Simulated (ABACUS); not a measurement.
# Pb (P6_3/mmc) in ABACUS: further runs

The runs below take Pb through equation of state, with PBE.

Everything below comes from runs of ABACUS 3.10.1. Logs are shortened: lines on timing, memory, paths and dates and some standing lists are left out, and cuts for length are marked.

## Step 1: Starting point

The structure is hexagonal, space group P6_3/mmc (No. 194). Conventional cell: a = 3.480 Å, b = 3.480 Å, c = 5.590 Å, α = 90.00°, β = 90.00°, γ = 120.00°. Pb (site symmetry -6m2) has 12 Pb at 3.44 to 3.48 Å as nearest neighbours.

This isn't the form of Pb at room conditions, which is fcc.

## Step 2: Equation of state, PBE, 27.55 Å³/atom (volume scaled by 0.94)

Input file INPUT:

```
INPUT_PARAMETERS
suffix              Pb
calculation         scf
basis_type          lcao
pseudo_dir          ./
orbital_dir         ./
symmetry            1
dft_functional      pbe
ecutwfc             100
pseudo_rcut         10
nspin               1
nbands              18
ks_solver           genelpa
smearing_method     fd
smearing_sigma      0.00367493
scf_thr             1e-07
scf_nmax            100
mixing_type         broyden
mixing_beta         0.7
cal_force           1
cal_stress          1
out_mul             1
```

Input file STRU:

```
ATOMIC_SPECIES
Pb 207.2000 Pb.upf

NUMERICAL_ORBITAL
Pb_confined-atom_8au_3s3p3d1f.orb

LATTICE_CONSTANT
1.8897261246

LATTICE_VECTORS
3.4089596583 0.0000000000 0.0000000000
-1.7044798292 2.9522456646 0.0000000000
0.0000000000 0.0000000000 5.4758863477

ATOMIC_POSITIONS
Direct

Pb
0.0
2
0.6666666667 0.3333333333 0.7500000000 1 1 1
0.3333333333 0.6666666667 0.2500000000 1 1 1
```

Input file KPT:

```
K_POINTS
0
Gamma
9 9 5 0 0 0
```

Potentials or basis: PseudoDojo NC SR 0.4.1 PBE standard, TZDP LCAO (the cutoffs set its grid).

Launch:

```console
$ OMP_NUM_THREADS=1 mpirun -np 4 abacus > log
```

running log:

```text
ABACUS v3.10.1

               Atomic-orbital Based Ab-initio Computation at UStc

 ------------------------------------------------------------------------------------

 READING GENERAL INFORMATION
                           global_out_dir = OUT.Pb/
                           global_in_card = INPUT
                               pseudo_dir = ./
                              orbital_dir = ./
                                    DSIZE = 4
                                    GSIZE = 1

 READING UNITCELL INFORMATION
                                    ntype = 1
                  lattice constant (Bohr) = 1.88973
              lattice constant (Angstrom) = 1

 READING ATOM TYPE 1
                               atom label = Pb
                      L=0, number of zeta = 3
                      L=1, number of zeta = 3
                      L=2, number of zeta = 3
                      L=3, number of zeta = 1
             number of atom for this type = 2

                        TOTAL ATOM NUMBER = 2
DIRECT COORDINATES
    atom                   x                   y                   z     mag                  vx                  vy                  vz
taud_Pb1            0.6666666667        0.3333333333        0.7500000000  0.0000        0.0000000000        0.0000000000        0.0000000000
taud_Pb2            0.3333333333        0.6666666667        0.2500000000  0.0000        0.0000000000        0.0000000000        0.0000000000

                          Volume (Bohr^3) = 371.899
                             Volume (A^3) = 55.1097

 Lattice vectors: (Cartesian coordinate: in unit of a_0)
             +3.40896                  +0                  +0
             -1.70448            +2.95225                  +0
                   +0                  +0            +5.47589
 Reciprocal vectors: (Cartesian coordinate: in unit of 2 pi/a_0)
            +0.293345           +0.169363                  -0
                   -0           +0.338725                  -0
                   +0                  -0           +0.182619
 The esolver type has been set to : ksdft_lcao

                PAO radial cut off (Bohr) = 10

 Read in pseudopotential file is Pb.upf
                     pseudopotential type = NC
          exchange-correlation functional = PBE
                 nonlocal core correction = 1
                        valence electrons = 14
                                     lmax = 2
                           number of zeta = 3
                     number of projectors = 6
                           L of projector = 0
                           L of projector = 0
                           L of projector = 1
                           L of projector = 1
                           L of projector = 2
                           L of projector = 2
     initial pseudo atomic orbital number = 18

 SETUP THE ELECTRONS NUMBER
            electron number of element Pb = 14
      total electron number of element Pb = 28
            AUTOSET number of electrons:  = 28
                           occupied bands = 14
                                   NLOCAL = 68
                                   NBANDS = 18
                                   NBANDS = 18
                                   NLOCAL = 68

%%%%%%%%%%%%%%%%%%%%%%%%%%%%%%%%%%%%%%%%%%%%%%%%%%%%%%%%%%%%%%%%%%%%%%%%%%%%%%%%%%%%%%%%%%%%%%%%%%%%%%%%%%
 Warning: the number of valence electrons in pseudopotential > 4 for Pb: [Xe] 4f14 5d10 6s2 6p2
 Pseudopotentials with additional electrons can yield (more) accurate outcomes, but may be less efficient.
 If you're confident that your chosen pseudopotential is appropriate, you can safely ignore this warning.
%%%%%%%%%%%%%%%%%%%%%%%%%%%%%%%%%%%%%%%%%%%%%%%%%%%%%%%%%%%%%%%%%%%%%%%%%%%%%%%%%%%%%%%%%%%%%%%%%%%%%%%%%%

 SETUP THE PLANE WAVE BASIS
 energy cutoff for charge/potential (unit:Ry) = 400
            fft grid for charge/potential = [ 45, 45, 72 ]
                        fft grid division = [ 5, 5, 3 ]
        big fft grid for charge/potential = [ 9, 9, 24 ]
                                     nbxx = 486
                                     nrxx = 36450

 SETUP PLANE WAVES FOR CHARGE/POTENTIAL
                    number of plane waves = 50315
                         number of sticks = 1147

 PARALLEL PW FOR CHARGE/POTENTIAL
     PROC   COLUMNS(POT)             PW
        1            287          12581
        2            287          12581
        3            286          12576
        4            287          12577
 --------------- sum -------------------
        4           1147          50315
                            number of |g| = 2177
                                  max |g| = 36.1795
                                  min |g| = 0.114735

----------- Double Check Mixing Parameters Begin ------------
mixing_type: broyden
mixing_beta: 0.7
mixing_gg0: 1
mixing_gg0_min: 0.1
mixing_ndim: 8
----------- Double Check Mixing Parameters End ------------

[... 77 lines left out ...]

           k-point number in this process = 36
       minimum distributed K point number = 36
[... stars of the k points ...]

[... K-POINTS CARTESIAN COORDINATES: 36 rows ...]

[... K-POINTS DIRECT COORDINATES: 36 rows ...]

 SETUP PLANE WAVES FOR WAVE FUNCTIONS
     energy cutoff for wavefunc (unit:Ry) = 100
              fft grid for wave functions = [ 45, 45, 72 ]
                    number of plane waves = 8183
                         number of sticks = 349

 PARALLEL PW FOR WAVE FUNCTIONS
     PROC   COLUMNS(POT)             PW
        1             87           2047
        2             88           2046
        3             86           2044
        4             88           2046
 --------------- sum -------------------
        4            349           8183

 SET NONLOCAL PSEUDOPOTENTIAL PROJECTORS
 max number of nonlocal projetors among all species is 6

 -------------------------------------------
 SELF-CONSISTENT
 -------------------------------------------

 SETUP SEARCHING RADIUS FOR PROGRAM TO SEARCH ADJACENT ATOMS
                  longest orb rcut (Bohr) = 8
   longest nonlocal projector rcut (Bohr) = 2.46
                     search radius (Bohr) = 20.9
              searching radius is (Bohr)) = 20.9
         searching radius unit is (Bohr)) = 1.89
                         PeriodicBoundary = 1
                        Radius(unit:lat0) = 11.1
                                   glayer = [ 5, 5, 4 ]
                             glayer_minus = [ 4, 4, 3 ]

Find the coordinate range of the input atom(unit:lat0).
                                  min_tau = [ -20.5, -10.8, -15.1 ]
                                  max_tau = [ 22.2, 13.8, 20.5 ]
                                BoxNumber = [ 9, 9, 7 ]

 SETUP EXTENDED REAL SPACE GRID FOR GRID INTEGRATION
                          real space grid = [ 45, 45, 72 ]
                 big cell numbers in grid = [ 9, 9, 24 ]
             meshcell numbers in big cell = [ 5, 5, 3 ]
                        extended fft grid = [ 13, 13, 19 ]
                dimension of extened grid = [ 36, 36, 63 ]
                            UnitCellTotal = 75
              Atom number in sub-FFT-grid = 2
    Local orbitals number in sub-FFT-grid = 68
                                ParaV.nnr = 65314
                                 init_chg = atomic

 LCAO ALGORITHM --------------- ION=   1  ELEC=   1--------------------------------

 Density error is 0.0137095917876
----------------------------------------------------------
     Energy           Rydberg                 eV
----------------------------------------------------------
 E_KohnSham     -281.5067213516      -3830.0954356801
 E_Harris       -282.2629918834      -3840.3850241426
 E_Fermi        0.9552919936         12.9974143661
----------------------------------------------------------
[... 56 lines left out ...]
 LCAO ALGORITHM --------------- ION=   1  ELEC=   7--------------------------------

 Density error is 9.260779872e-08
----------------------------------------------------------
     Energy           Rydberg                 eV
----------------------------------------------------------
 E_KohnSham     -281.5077048260      -3830.1088165352
 E_KS(sigma->0) -281.5073865859      -3830.1044866569
 E_Harris       -281.5077074472      -3830.1088521992
 E_band         -1.5674014337        -21.3255905523
 E_one_elec     -50.2052762379       -683.0778264993
 E_Hartree      47.1197332052        641.0968598302
 E_xc           -80.0753248348       -1089.4806869541
 E_Ewald        -198.3462004783      -2698.6385031553
 E_entropy(-TS) -0.0006364801        -0.0086597566
 E_descf        0.0000000000         0.0000000000
 E_exx          0.0000000000         0.0000000000
 E_Fermi        0.9514491854         12.9451302794
----------------------------------------------------------

 charge density convergence is achieved
 final etot is -3830.1088165 eV
 EFERMI = 12.945130279 eV

 STATE ENERGY(eV) AND OCCUPATIONS    NSPIN == 1
 1/36 kpoint (Cartesian) = 0.0000 0.0000 0.0000 (1575 pws)
       1       -4.30341     0.00493827
       2       -4.23341     0.00493827
       3       -4.23341     0.00493827
       4       -4.23077     0.00493827
       5       -4.20282     0.00493827
       6       -4.20282     0.00493827
[... 10 lines left out ...]
      17        20.9207    2.62366e-72
      18        21.8000    6.04380e-80
[... 83 lines left out ...]
       2       -4.28592      0.0296296
       3       -4.18900      0.0296296
       4       -4.17928      0.0296296
       5       -4.17746      0.0296296
       6       -4.15233      0.0296296
[... 10 lines left out ...]
      17        19.8750    1.90420e-62
      18        20.3366    1.86255e-66

[... levels at 30 further k points ...]

 correction force for each atom along direction 1 is -1.21257e-15
 correction force for each atom along direction 2 is -7.82534e-15
 correction force for each atom along direction 3 is 2.80548e-15
------------------------------------------------------------------------------------------
 TOTAL-FORCE (eV/Angstrom)
------------------------------------------------------------------------------------------
                       Pb1         0.0000000000         0.0000000000         0.0000000000
                       Pb2         0.0000000000         0.0000000000         0.0000000000
------------------------------------------------------------------------------------------

----------------------------------------------------------------
 TOTAL-STRESS (KBAR)
----------------------------------------------------------------
        68.5979639334         0.0000000012         0.0000000000
         0.0000000012        68.5979639317         0.0000000000
         0.0000000000        -0.0000000000       117.8576543281
----------------------------------------------------------------
 TOTAL-PRESSURE: 85.017861 KBAR

 --------------------------------------------
 !FINAL_ETOT_IS -3830.1088165351834505 eV
 --------------------------------------------
```

Wall time 7.5 s (4 MPI ranks of INTEL XEON PLATINUM 8581C at 2.10GHz (Emerald Rapids), shared host); peak memory 0.48 GiB.

Results:

* Free energy: -3830.1088 eV
* Pressure: 8.5 GPa
* Band gap on the k mesh: none (metal or under the smearing width)

Caveat: the atomic orbitals were generated for these runs and aren't a published set; the basis of atomic orbitals isn't converged, which shifts pressures, moduli and gaps.

## Step 3: Equation of state, PBE, 28.14 Å³/atom (volume scaled by 0.96)

INPUT is that of step 2.

STRU: that of step 2 with these lines changed.

```diff
@@ -10,5 +10,5 @@
 LATTICE_VECTORS
-3.4089596583 0.0000000000 0.0000000000
--1.7044798292 2.9522456646 0.0000000000
-0.0000000000 0.0000000000 5.4758863477
+3.4329672075 0.0000000000 0.0000000000
+-1.7164836037 2.9730368121 0.0000000000
+0.0000000000 0.0000000000 5.5144501982
```

KPT is that of step 2.

Potentials or basis: PseudoDojo NC SR 0.4.1 PBE standard, TZDP LCAO (the cutoffs set its grid).

Launch:

```console
$ OMP_NUM_THREADS=1 mpirun -np 4 abacus > log
```

It took 7.3 s on 4 MPI ranks of INTEL XEON PLATINUM 8581C at 2.10GHz (Emerald Rapids), shared host; peak memory 0.48 GiB.

It converged, with:

```yaml
Free_energy: -3830.1654 eV
Pressure: 7.0 GPa
Band_gap_on_the_k_mesh: none (metal or under the smearing width)
```

Caveat: the atomic orbitals were generated for these runs and aren't a published set; the basis of atomic orbitals isn't converged, which shifts pressures, moduli and gaps.

## Step 4: Equation of state, PBE, 28.73 Å³/atom (volume scaled by 0.98)

INPUT is that of step 3.

STRU: that of step 3 with these lines changed.

```diff
@@ -10,5 +10,5 @@
 LATTICE_VECTORS
-3.4329672075 0.0000000000 0.0000000000
--1.7164836037 2.9730368121 0.0000000000
-0.0000000000 0.0000000000 5.5144501982
+3.4566435916 0.0000000000 0.0000000000
+-1.7283217958 2.9935411621 0.0000000000
+0.0000000000 0.0000000000 5.5524820910
```

KPT is that of step 3.

Launch:

```console
$ OMP_NUM_THREADS=1 mpirun -np 4 abacus > log
```

Run time: 8.2 s. Hardware: 4 MPI ranks of INTEL XEON PLATINUM 8581C at 2.10GHz (Emerald Rapids), shared host; peak memory 0.48 GiB.

It converged, with:

```yaml
Free_energy: -3830.2115 eV
Pressure: 5.7 GPa
Band_gap_on_the_k_mesh: none (metal or under the smearing width)
```

Caveat: the atomic orbitals were generated for these runs and aren't a published set; the basis of atomic orbitals isn't converged, which shifts pressures, moduli and gaps.

## Step 5: Equation of state, PBE, 29.31 Å³/atom

INPUT is that of step 4.

STRU: that of step 4 with these lines changed.

```diff
@@ -10,5 +10,5 @@
 LATTICE_VECTORS
-3.4566435916 0.0000000000 0.0000000000
--1.7283217958 2.9935411621 0.0000000000
-0.0000000000 0.0000000000 5.5524820910
+3.4800000000 0.0000000000 0.0000000000
+-1.7400000000 3.0137684052 0.0000000000
+0.0000000000 0.0000000000 5.5900000000
```

KPT is that of step 4.

Launch:

```console
$ OMP_NUM_THREADS=1 mpirun -np 4 abacus > log
```

Wall time 7.8 s (4 MPI ranks of INTEL XEON PLATINUM 8581C at 2.10GHz (Emerald Rapids), shared host); peak memory 0.48 GiB.

Results (log left out):

| Quantity | Value |
| --- | --- |
| Free energy | -3830.2486 eV |
| Pressure | 4.5 GPa |
| Band gap on the k mesh | none (metal or under the smearing width) |

Caveat: the atomic orbitals were generated for these runs and aren't a published set; the basis of atomic orbitals isn't converged, which shifts pressures, moduli and gaps.

## Step 6: Equation of state, PBE, 29.90 Å³/atom (volume scaled by 1.02)

INPUT is that of step 5.

STRU: that of step 5 with these lines changed.

```diff
@@ -10,5 +10,5 @@
 LATTICE_VECTORS
-3.4800000000 0.0000000000 0.0000000000
--1.7400000000 3.0137684052 0.0000000000
-0.0000000000 0.0000000000 5.5900000000
+3.5030470293 0.0000000000 0.0000000000
+-1.7515235146 3.0337277180 0.0000000000
+0.0000000000 0.0000000000 5.6270209464
```

KPT is that of step 5.

Potentials or basis: PseudoDojo NC SR 0.4.1 PBE standard, TZDP LCAO (the cutoffs set its grid).

Launch:

```console
$ OMP_NUM_THREADS=1 mpirun -np 4 abacus > log
```

Wall time 7.5 s (4 MPI ranks of INTEL XEON PLATINUM 8581C at 2.10GHz (Emerald Rapids), shared host); peak memory 0.48 GiB.

It converged, with:

| Property | Result |
| --- | --- |
| Free energy | -3830.2774 eV |
| Pressure | 3.4 GPa |
| Band gap on the k mesh | none (metal or under the smearing width) |

Caveat: the atomic orbitals were generated for these runs and aren't a published set; the basis of atomic orbitals isn't converged, which shifts pressures, moduli and gaps.

## Step 7: Equation of state, PBE, 30.49 Å³/atom (volume scaled by 1.04)

INPUT is that of step 6.

STRU: that of step 6 with these lines changed.

```diff
@@ -10,5 +10,5 @@
 LATTICE_VECTORS
-3.5030470293 0.0000000000 0.0000000000
--1.7515235146 3.0337277180 0.0000000000
-0.0000000000 0.0000000000 5.6270209464
+3.5257947253 0.0000000000 0.0000000000
+-1.7628973626 3.0534278007 0.0000000000
+0.0000000000 0.0000000000 5.6635610674
```

KPT is that of step 6.

Launch:

```console
$ OMP_NUM_THREADS=1 mpirun -np 4 abacus > log
```

It took 6.4 s on 4 MPI ranks of INTEL XEON PLATINUM 8581C at 2.10GHz (Emerald Rapids), shared host; peak memory 0.48 GiB.

It converged, with:

* Free energy: -3830.2988 eV
* Pressure: 2.5 GPa
* Band gap on the k mesh: none (metal or under the smearing width)

Caveat: the atomic orbitals were generated for these runs and aren't a published set; the basis of atomic orbitals isn't converged, which shifts pressures, moduli and gaps.

## Step 8: Equation of state, PBE, 31.07 Å³/atom (volume scaled by 1.06)

INPUT is that of step 7.

STRU: that of step 7 with these lines changed.

```diff
@@ -10,5 +10,5 @@
 LATTICE_VECTORS
-3.5257947253 0.0000000000 0.0000000000
--1.7628973626 3.0534278007 0.0000000000
-0.0000000000 0.0000000000 5.6635610674
+3.5482526220 0.0000000000 0.0000000000
+-1.7741263110 3.0728769098 0.0000000000
+0.0000000000 0.0000000000 5.6996356773
```

KPT is that of step 7.

Launch:

```console
$ OMP_NUM_THREADS=1 mpirun -np 4 abacus > log
```

Run time: 6.4 s. Hardware: 4 MPI ranks of INTEL XEON PLATINUM 8581C at 2.10GHz (Emerald Rapids), shared host; peak memory 0.48 GiB.

It converged, with:

```
Free energy            : -3830.3140 eV
Pressure               : 1.6 GPa
Band gap on the k mesh : none (metal or under the smearing width)
```

Caveat: the atomic orbitals were generated for these runs and aren't a published set; the basis of atomic orbitals isn't converged, which shifts pressures, moduli and gaps.

## Step 9: Equation of state, PBE

Potentials or basis: PseudoDojo NC SR 0.4.1 PBE standard, TZDP LCAO (the cutoffs set its grid).

This step only gathers the single runs of the series.

Results:

- Equilibrium volume: 32.49 Å³/atom (rough: see the caveat)
- Bulk modulus at fixed shape and positions: 33 GPa (rough)

Energy against volume, from the lowest point:
```csv
volume (Å³/atom),energy (meV/atom)
27.555,102.57
28.141,74.29
28.727,51.22
29.314,32.69
29.900,18.29
30.486,7.57
31.073,0.00
```

Caveat: the atomic orbitals were generated for these runs and aren't a published set; the minimum lies near or beyond the end of the volumes run; the cell was scaled at fixed shape and fractional positions, which overstates the stiffness of a crystal with free parameters, most of all of layers and chains; the basis of atomic orbitals isn't converged, which shifts pressures, moduli and gaps.
